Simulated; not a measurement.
A 5-atom cell of Rb2PdC2 (P-3m1) from a materials database, relaxed with r2SCAN, was run under altered settings. All numbers are computed, without spin polarisation but where a row says otherwise.

```yaml
crystal:
  lattice:
    - [5.38195, 0.00000, 0.00000]
    - [-2.69098, 4.66091, 0.00000]
    - [0.00000, 0.00000, 5.27398]
  atoms:
    - { symbol: Rb, position: [0.33333, 0.66667, 0.28306] }
    - { symbol: Rb, position: [0.66667, 0.33333, 0.71694] }
    - { symbol: Pd, position: [0.00000, 0.00000, 0.00000] }
    - { symbol: C, position: [0.00000, 0.00000, 0.61961] }
    - { symbol: C, position: [0.00000, 0.00000, 0.38039] }
```

The base run's other keys:
```yaml
kpoints:
  mp_grid: { grid: [6, 6, 2] }
hamiltonian:
  xc: hse06
scf:
  occupations: { method: fixed }
  n_extra_bands: 5
```

It takes 16 iterations with 2579 plane waves at 420 eV and 14 k points, and leaves a mean stress of +0.68 GPa. The gap over this mesh is 2.432 eV. It ran on 4 threads of Arm Neoverse N1, on a shared host.

Outcomes, with energy and stress as changes against the base:
```csv
setting,outcome,ΔF (meV/atom),Δ mean stress (GPa),gap on the mesh (eV),iterations,wall time
"PBE hybrid, exx coeff 0.05, omega 0.5 1/Å",converged,–,+0.7,1.580,11,39 s
scf.exx.max_outer_iter: 1,refused,–,–,–,–,1.3 s
hamiltonian.dispersion: d4,converged,-110,-0.7,2.432,16,44 s
```
A dash marks a value that wasn't obtained or can't be compared. Stress is positive in compression. The base took 44 s. The base's mesh is coarse for a hybrid, so its own values aren't converged.

- PBE hybrid, exx coeff 0.05, omega 0.5 1/Å. That is 5 % exact exchange, screened with ω = 0.5 1/Å, against HSE06's 25 % screened at 0.208 1/Å. The mean stress moves by +0.7 GPa and the gap on the mesh by -0.852 eV (to 1.580). Totals of different functionals aren't comparable.
- scf.exx.max_outer_iter: 1. It is rejected at once. Error: invalid value for `scf.exx.max_outer_iter`: an exchange loop that starts behind the semilocal warm-up accepts no state before cycle 2, and this deck runs one: type 2 or more, or drop the key
- hamiltonian.dispersion: d4. The free energy moves by -110 meV an atom, the mean stress by -0.7 GPa and the gap on the mesh by 0.000 eV (to 2.432). A pairwise correction adds to energy, forces and stress and leaves the bands alone.

The runs are scalar-relativistic, without spin-orbit coupling.

The program warns that its thresholds are loose for a hybrid's stress.

The meshes of the hybrids are coarse, so their gaps aren't converged to the digits shown.
